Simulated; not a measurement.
A (110) slab of TaAs$_{2}$ (C2/m (No. 12)), 16 planes, outer planes As (top) and As (bottom), with 24 atoms (Ta8As16) in a surface cell of A = 34.808 Å², as cut from the bulk:

```
CELL_PARAMETERS angstrom
5.01810 0.00000 0.00000
-1.36480 6.93640 0.00000
0.00000 0.00000 27.02512
ATOMIC_POSITIONS crystal
As 0.82727 0.84008 0.27752
Ta 0.29391 0.72996 0.30653
As 0.93218 0.39643 0.30846
As 0.48394 0.42668 0.34126
Ta 0.12221 0.09316 0.34319
As 0.58886 0.98304 0.37220
As 0.03533 0.75163 0.39428
Ta 0.50197 0.64151 0.42329
As 0.14024 0.30799 0.42522
As 0.69200 0.33824 0.45802
Ta 0.33027 0.00472 0.45995
As 0.79692 0.89460 0.48896
As 0.24339 0.66319 0.51104
Ta 0.71003 0.55307 0.54005
As 0.34830 0.21955 0.54198
As 0.90006 0.24980 0.57478
Ta 0.53833 0.91628 0.57671
As 0.00498 0.80615 0.60572
As 0.45145 0.57475 0.62780
Ta 0.91810 0.46463 0.65681
As 0.55636 0.13111 0.65874
As 0.10813 0.16136 0.69154
Ta 0.74639 0.82783 0.69347
As 0.21304 0.71771 0.72248
```

Computed with an electronic-structure code, DFT PBE, scalar-relativistic, plane waves, PAW. Cutoff 420 eV; k points 7×5×1 on the computed 24-atom cell (Γ-centred); Gaussian smearing, width 0.10 eV; no spin polarisation. The cell repeats along c with a dipole correction in the vacuum.

Against the same 24 atoms in the bulk, the slab as cut lies 6.413 eV higher and the relaxed slab 5.792 eV higher.

Question: Work out the surface energy before and after relaxation.

Answer: The slab has two faces, so γ = (E_slab − N·E_bulk)/(2A), the mean of both. As cut: 6.413/(2 × 34.808) = 0.0921 eV/Å², and 1 eV/Å² = 16.02 J/m², so γ = 1.48 J/m². Relaxed: 5.792/(2 × 34.808) = 0.0832 eV/Å² = 1.33 J/m². Relaxation recovers 10 % of the cost of cutting.

Question: What is the ideal work of this cut, per area?

Answer: Griffith's ideal work is 2γ: 2.95 J/m² if the new faces stay rigid, 2.67 J/m² if they relax. Other cuts parallel to this plane can cost less. One thickness was run, 16 planes, so γ can still shift with it.

Wall times, where recorded: PBE cell relaxation (6 atoms), 2 min on one thread of AMD EPYC 9R45 (Zen 5); PBE single point (2 runs, 6 to 24 atoms), 56 s to 9.4 min each on 2 threads of Intel Xeon at 2.5 GHz (Skylake/Cascade Lake); PBE relaxation (24 atoms), 65 min on 2 threads of Intel Xeon at 2.5 GHz (Skylake/Cascade Lake). Launch command of the longest: `dft run input.yaml --threads 2 --pin off --max-ram 5120MiB --backend cpu --events-out ev --progress --plain --runs-dir out`. The times give a sense of scale, and aren't a controlled comparison. The hosts were shared, and the program was a development build.
